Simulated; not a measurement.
# Calculated ¹⁸¹Ta nuclear quadrupole resonance for Ta₂O₅

Cell: a COD entry, its atoms then relaxed with PBE in this cell.

Space group C2/c (No. 15); a = 12.7853, b = 4.8537, c = 5.5276 Å, β = 104.26°.

```
site  Wyckoff  site symmetry       x       y       z
  Ta       8f              1  0.6396  0.7455  0.2629
  O5       4e              2  0.5000  0.5941  0.2500
  O7       8f              1  0.3918  0.0571  0.0314
 O11       8f              1  0.7947  0.9272  0.3719
```

One atom of each set is listed; the run and its k-mesh use a cell of 14 atoms with edges of 6.84, 6.84, 5.53 Å.

Level of theory: DFT, PBE, plane waves and PAW (field gradients read without the response of the frozen cores, which leaves them typically 4 to 6 % off), scalar-relativistic, 420 eV cutoff, Γ-centred 5×5×4 k-points, Fermi–Dirac smearing 0.02 eV.

¹⁸¹Ta: I = 7/2, Q = 3170 mb (year-2017 value). Static lattice, zero field.

(1) At which frequencies do the ¹⁸¹Ta NQR lines lie?

Results:

(1) For I = 7/2 and η = 0 the lines are |C_Q|/14 times 1, 2 and 3; η shifts the lowest up most. At large η the states mix, and weaker lines appear at sums of the main ones; lines under 5 % of the strongest are left out.

| site | atoms | V_zz (10²¹ V/m²) | C_Q (MHz) | η | line frequencies (MHz) |
| --- | --- | --- | --- | --- | --- |
| Ta | 4 | 10.43 | 800 | 0.61 | 104.2, 107.3, 164.7, 211.5 |

At this cell the PBE pressure is 5 GPa, so with PBE the cell would grow if it were relaxed. Without spin–orbit coupling the gradients at and beside Ta can be off by some per cent, at some sites by more. The database positions were far from equilibrium, so the relaxed structure may not be the compound's real one.

Timing: the run behind this (14 atoms in its input) took 41 s on one thread of AMD EPYC 9R45 (Zen 5), with a peak memory of 0.7 GiB. Command: `dft run input.yaml --threads 1 --pin off --max-ram 3072MiB --backend cpu --events-out ev --progress --plain --runs-dir out`. The host was shared with other jobs. The program was a development build.
